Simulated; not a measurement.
## GaP: the effect of target pressure

The system is GaP.

```
Ga P
1.0
     0.00000    2.72525    2.72525
     2.72525    0.00000    2.72525
     2.72525    2.72525    0.00000
Ga P
1 1
Direct
  0.00000 0.00000 0.00000
  0.75000 0.75000 0.75000
```

Alike in all runs:

```yaml
Program: an electronic-structure code
Task: relaxation of cell and atoms
Functional: PBEsol
Potentials_or_basis: all-electron LAPW, scalar-relativistic
Basis_error_allowed: 0.001 eV/atom
k_mesh: 8 × 8 × 8
Occupations: fermi-dirac, width 0.05 eV
Spin: no spin polarisation
```

Each run relaxes the cell or the atoms first.

```csv
target pressure,relaxed volume (Å³/atom),gap on the mesh (eV)
0 GPa,20.10,1.50
5 GPa,19.08,1.39
10 GPa,?,?
20 GPa,17.06,1.11
30 GPa,16.15,0.95
```

Q: What does the run with target pressure 10 GPa give?

A: Relaxed volume 18.28 Å³/atom; gap on the mesh 1.28 eV.

Worked out: In Murnaghan's law V^(-B') rises as a straight line in P. The other rows fit best with B' = 3.9, V0 = 20.10 Å³/atom and B0 = 87 GPa, which gives 18.28 Å³/atom at 10 GPa, against the run's 18.28. A parabola through the other rows of the gap on the mesh, of slope -0.0195 eV per GPa there, gives 1.29 eV, against the run's 1.28.

Caveats: the volume moved by over 15 % (some runs).

A k mesh can miss the band edges.

Cost: 5 timed runs behind this (PBEsol cell relaxation; inputs of 2 atoms) took 13 to 21 s of wall time each (median 17 s), on one thread of Intel Xeon 6975P-C (Granite Rapids). Launch command: `dft run input.yaml --threads 1 --pin off --max-ram 3072MiB --backend cpu --events-out ev --progress --plain --runs-dir out`. The hosts were shared with other jobs. The program was a development build.
